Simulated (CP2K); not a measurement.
Runs of CP2K 2026.2 on Cu2O (Cuprite). The structure is cubic, space group Pn-3m (No. 224). The conventional cell has a = 4.260 Å, b = 4.260 Å, c = 4.260 Å, α = 90.00°, β = 90.00°, γ = 90.00°. Around Cu (site symmetry -3m) lie 2 O at 1.84 Å. O (site symmetry -43m) has 4 Cu at 1.84 Å as nearest neighbours. 

```tsv
task	level	potentials or basis	cell	smearing	k points reduced by the point group	NGRIDS	points a segment of the path (NPOINTS)	bands added on the path	EXTRAPOLATION	gap on the mesh (eV)	pressure (GPa)
band structure	PBEsol	POTENTIAL_UZH Cu GTH-PBE-q11, O GTH-PBE-q6; TZVP-MOLOPT-PBE-GTH basis	as given	fermi-dirac 0.05 eV	yes	4	8	4	-	0.40	(a)
band structure	LDA	GTH_POTENTIALS Cu GTH-PADE-q11, O GTH-PADE-q6; TZVP-MOLOPT-PBE-GTH basis	as given	fermi-dirac 0.05 eV	yes	4	10	2	-	0.46	-5.8
single point	PBE	POTENTIAL_UZH Cu GTH-PBE-q11, O GTH-PBE-q6; TZVP-MOLOPT-PBE-GTH basis	as given	gaussian 0.011 eV	yes	5	-	-	-	0.47	5.1
band structure	PBE	POTENTIAL_UZH Cu GTH-PBE-q11, O GTH-PBE-q6; TZVP-MOLOPT-PBE-GTH basis	as given	fermi-dirac 0.05 eV	yes	4	6	2	-	0.47	5.1
relaxation of cell and atoms	PBE	POTENTIAL_UZH Cu GTH-PBE-q11, O GTH-PBE-q6; TZVP-MOLOPT-PBE-GTH basis	relaxed	fermi-dirac 0.05 eV	-	5	-	-	USE_PREV_P	(b)	0.0
```

Alike in all rows: no spin polarisation; k mesh 6 × 6 × 6.

Question: Estimate the missing entries.

Answer: (a) -0.9; (b) 0.38.

Caveats: the basis of atomic orbitals isn't converged, which shifts pressures, moduli and gaps; the potentials were made for another functional, which shifts forces and pressure (some runs).

A k mesh can miss the band edges.

Wall-clock times with 6 atoms in the input: PBE single point, 2.6 min; LDA band structure, 2.6 min; PBE band structure, 2.9 min; PBEsol band structure, 3.9 min; PBE cell relaxation, 12 min. They ran on one thread of Arm Neoverse V2. Launch command of the longest: `OMP_NUM_THREADS=1 cp2k.psmp -i cu2o_vcrelax.inp -o cu2o_vcrelax.out`. Each time covers all that its run computed. The hosts were shared with other jobs, which can slow a run.
